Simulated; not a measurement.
A run of the program is set up as follows.

Contents of input.yaml:

```yaml
crystal:
  lattice:
    - [0.0, 3.189, 3.189]
    - [3.189, 0.0, 3.189]
    - [3.189, 3.189, 0.0]
  atoms:
    - { symbol: Ge, position: [0.0, 0.0, 0.0] }
    - { symbol: Mg, position: [0.75, 0.75, 0.75] }
    - { symbol: Mg, position: [0.25, 0.25, 0.25] }
hamiltonian:
  xc: pbe
  pseudopotentials: { kind: paw }
kpoints:
  mp_grid: { grid: [7, 7, 7] }
  band_path:
    path:
      - [[0.0, 0.0, 0.0], [0.5, 0.0, 0.5], [0.5, 0.25, 0.75], [0.375, 0.375, 0.75], [0.0, 0.0, 0.0], [0.5, 0.5, 0.5], [0.625, 0.25, 0.625], [0.5, 0.25, 0.75], [0.5, 0.5, 0.5], [0.375, 0.375, 0.75]]
      - [[0.625, 0.25, 0.625], [0.5, 0.0, 0.5]]
    npoints: 14
scf:
  occupations: { method: fermi_dirac, width: 0.05 }
  n_extra_bands: 7
output:
  forces: true
  stress: true
  eigenvalues: true
  fatbands: false
```

Potentials or basis: built-in PAW.

Launch:

```bash
$ dft run input.yaml --threads 2 --pin off --max-ram 5632MiB --backend cpu --events-out ev --progress --plain --runs-dir out
```

Question: Predict the band gap along the path.

Answer: 0.14 eV, indirect (least direct gap 1.06 eV).

Question: Predict the pressure.

Answer: 1.0 GPa.

Question: What does it give for the band gap on the k mesh?

Answer: 0.28 eV, indirect (least direct gap 1.06 eV).

Levels at the corners of the path, in eV from the valence-band top:
```tsv
point	band 14	band 15	band 16	band 17	band 18	band 19	band 20	band 21
Γ	-9.76	0.00	0.00	0.00	1.06	2.83	2.83	2.83
X	-8.05	-4.53	-2.01	-2.01	0.14	0.56	7.91	7.91
W	-8.02	-3.68	-3.68	-2.70	2.78	3.74	3.79	3.79
K	-8.07	-4.10	-3.51	-1.68	0.72	3.13	6.06	6.10
Γ	-9.76	0.00	0.00	0.00	1.06	2.83	2.83	2.83
L	-8.51	-4.85	-0.73	-0.73	1.02	2.76	2.76	4.84
U	-8.07	-4.10	-3.51	-1.68	0.72	3.13	6.06	6.10
W	-8.02	-3.68	-3.68	-2.70	2.78	3.74	3.79	3.79
L	-8.51	-4.85	-0.73	-0.73	1.02	2.76	2.76	4.84
K	-8.07	-4.10	-3.51	-1.68	0.72	3.13	6.06	6.10
U	-8.07	-4.10	-3.51	-1.68	0.72	3.13	6.06	6.10
X	-8.05	-4.53	-2.01	-2.01	0.14	0.56	7.91	7.91
```

Caveat: the k mesh misses the band edges, so the gap on the mesh is wider than the one along the path.

Timing: the PBE band structure behind this (3 atoms in its input) took 5.1 s of wall time on 2 threads of Arm Neoverse N1, with a peak memory of 0.36 GiB. The host was shared with other jobs. The program was a development build.
